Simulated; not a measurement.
LaC2: phonons with LDA

LaC2:

```
La C
1.0
    -1.96700    1.96700    3.28600
     1.96700   -1.96700    3.28600
     1.96700    1.96700   -3.28600
La C
1 2
Direct
  0.00000 0.00000 0.00000
  0.59700 0.59700 0.00000
  0.40300 0.40300 0.00000
```

```yaml
Program: an electronic-structure code
Task: phonons
Functional: LDA
Potentials_or_basis: built-in PAW
Cutoff: "420 eV (not typed: the program's choice for these potentials)"
k_mesh: 7 × 7 × 7
Occupations: fermi-dirac, width 0.02 eV
Spin: no spin polarisation
```

| Property | Result |
| --- | --- |
| Band gap on the k mesh | none (metal or under the smearing width) |
| Highest phonon frequency at Γ | 1756 cm⁻¹ |

Levels at points of the mesh, in eV from the Fermi level:
| k point | band 6 | band 7 | band 8 | band 9 | band 10 | band 11 | band 12 | band 13 |
| --- | --- | --- | --- | --- | --- | --- | --- | --- |
| (0.00, 0.00, 0.00) | -4.79 | -4.73 | -3.26 | -3.26 | -0.04 | -0.04 | 0.51 | 1.82 |

Phonon frequencies in cm⁻¹ (negative: imaginary):
```tsv
q point	frequencies
(0.000, 0.000, 0.000)	0 0 0 273 273 315 317 317 1756
```

It took 19 s on 2 threads of AMD EPYC 7R43 64-Core Processor (Zen 3) (shared host), peak memory 0.53 GiB.

 The run has no spin-orbit coupling, so splittings on La are missing.
